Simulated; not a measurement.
The same calculation of CsHgBr3, space group Pm-3m as a Python script and as an input file (Python API).

`run_robust.py`
```python
'''Stop the SCF of CsHgBr3 from a callback once the residual is small.'''

import dft as az
from ase import Atoms


def main() -> None:
    atoms = Atoms(
        ['Cs', 'Hg', 'Br', 'Br', 'Br'],
        scaled_positions=[
            (0.0, 0.0, 0.0),
            (0.5, 0.5, 0.5),
            (0.0, 0.5, 0.5),
            (0.5, 0.0, 0.5),
            (0.5, 0.5, 0.0),
        ],
        cell=[
            (5.77, 0.0, 0.0),
            (0.0, 5.77, 0.0),
            (0.0, 0.0, 5.77),
        ],
        pbc=True,
    )
    xtal = az.Crystal.from_ase(atoms)

    model = (
        xtal.calculation()
        .functional('PBEsol')
        .kpoints(4, 4, 4, center='gamma')  # the mesh must be finer for metals
        .occupations(az.OccupationsMethod.FIXED)
    )

    token = az.CancelToken()


    def watch(event):
        if event['event'] == 'scf_iter':
            row = event['data']
            print(f'iteration {row["iter"]:2d}  Harris-Foulkes {row["harris_foulkes_ev"]:.5f} eV  residual {row["dr2_ev"]:.2e} eV')
            if row['dr2_ev'] < 1e-4:
                token.cancel()


    try:
        model.session().plan().execute(on_event=watch, cancel=token)
        print('finished before the stop was seen')
    except az.CancelledError:
        print('stopped by the token')


if __name__ == '__main__':
    main()
```

Output of `python run_robust.py`:
```text
DeckWarning: basis.ecutwfc = 420 eV, auto-derived from the records' recommended cutoffs: set by Cs (normal level)
iteration  1  Harris-Foulkes -27468.04375 eV  residual 5.43e-03 eV
RunWarning: iter 1: σ=0 fill of 25 bands saw a band overlap (occupied 2.8938 eV > unoccupied 2.1553 eV) — on an unconverged iterate often a transient of an unconverged empty band; one that stands at [...]
iteration  2  Harris-Foulkes -27468.04449 eV  residual 1.76e-03 eV
iteration  3  Harris-Foulkes -27468.04455 eV  residual 6.19e-05 eV
stopped by the token
```
(Warnings from the package without file and line, shortened.)

`input.yaml`:
```yaml
crystal:
  lattice:
    - [5.77, 0.0, 0.0]
    - [0.0, 5.77, 0.0]
    - [0.0, 0.0, 5.77]
  atoms:
    - { symbol: Cs, position: [0.0, 0.0, 0.0] }
    - { symbol: Hg, position: [0.5, 0.5, 0.5] }
    - { symbol: Br, position: [0.0, 0.5, 0.5] }
    - { symbol: Br, position: [0.5, 0.0, 0.5] }
    - { symbol: Br, position: [0.5, 0.5, 0.0] }
kpoints:
  mp_grid:
    grid: [4, 4, 4]
    shift: [0.0, 0.0, 0.0]
hamiltonian:
  xc: pbesol
scf:
  occupations:
    method: fixed
```

What to keep in mind:
- Total energies depend on the potentials; only differences at equal settings carry meaning. A total without «per atom» is that of the cell as typed.
- Spin-orbit coupling, which matters for elements this heavy, is left out.
- The structure is a deposited one; some such entries were measured under pressure or heat, so a shift against it needn't be the functional's error alone.
- Timing: 1.9 s on 1 thread of Arm Neoverse V2, on a shared host, peak memory 0.44 GiB.

(Lines on the test bed's own set-up are left out of the output.)
